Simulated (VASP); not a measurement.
MgSe, 2 atoms in the cell. Symmetry: Imm2, No. 44, orthorhombic system. The conventional cell has a = 3.854 Å, b = 5.451 Å, c = 3.854 Å, α = 90.00°, β = 90.00°, γ = 90.00°. Around Mg (site symmetry mm2) lie 6 Se at 2.68 to 2.77 Å. Se (site symmetry mm2) is surrounded by 6 Mg at 2.68 to 2.77 Å. 

| Item | Value |
| --- | --- |
| Program | VASP 6.6.1 |
| Task | single point |
| Functional | PBE |
| Potentials or basis | VASP PAW PBE potentials, release 64 (Mg, Se) |
| Cutoff | 520 eV |
| k mesh | 5 × 5 × 5 |
| Occupations | gaussian, width 0.01 eV |
| Spin | no spin polarisation |
| Dipole correction | no |
| Further INCAR settings | ALGO = Normal; EDIFF = 1e-06; NBANDS = 11 |

Potentials or basis: VASP PAW PBE potentials, release 64 (Mg, Se).

Run with:

```bash
$ cat potpaw_PBE.64/Mg/POTCAR potpaw_PBE.64/Se/POTCAR > POTCAR
$ mpirun -np 1 vasp_std > vasp.out
```

Hardware: 1 thread of Intel(R) Xeon(R) Platinum 8259CL CPU @ 2.50GHz (Skylake/Cascade Lake), with other jobs on the host.

Question: Estimate the wall time of this run.

Answer: It took 13 s on 1 thread of Intel(R) Xeon(R) Platinum 8259CL CPU @ 2.50GHz (Skylake/Cascade Lake), with other jobs on the host, peak memory 0.17 GiB. Counts: scf iterations 12, k points 27.
